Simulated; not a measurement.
The system is SnS.

```
Sn S
1.0
     2.07400   -5.74000    0.00000
     2.07400    5.74000    0.00000
     0.00000    0.00000    4.17700
Sn S
2 2
Direct
  0.12000 0.88000 0.75000
  0.88000 0.12000 0.25000
  0.34900 0.65100 0.75000
  0.65100 0.34900 0.25000
```

Measurements of this composition are mostly on another form, of space group No. 62.

Base run:

- Program: an electronic-structure code
- Functional: LDA
- Potentials or basis: all-electron LAPW, scalar-relativistic
- Cutoff: 207 eV (chosen from the basis error)
- Basis error allowed: 0.002 eV/atom
- k mesh: 7 × 7 × 7
- Occupations: fermi-dirac, width 0.05 eV
- Spin: no spin polarisation

Its results: band gap on the k mesh 0.81 eV, indirect (least direct gap 0.93 eV); pressure -5.7 GPa; largest force 0.569 eV/Å.

Q: The run is repeated on the same cell with these changes: functional from LDA to PBEsol. What comes out?

A: Band gap on the k mesh 0.79 eV, indirect (least direct gap 0.91 eV); pressure -4.3 GPa; largest force 0.492 eV/Å.

PBEsol binds less tightly than LDA, so the same cell stands under more pressure.

Caveats: spin-orbit coupling is left out, which moves the levels of the heavy elements; the mesh misses the band edges, which the band path finds closer together; the cell was measured hot, at 905 K.

Wall times with 4 atoms in the input: PBEsol band structure, 22 s; LDA band structure, 22 s. They ran on 2 threads of Arm Neoverse V2. Launch command: `dft run input.yaml --threads 2 --pin off --max-ram 8192MiB --backend cpu --events-out ev --progress --plain --runs-dir out`. Each time covers all that its run computed. The hosts were shared, and the program was a development build.
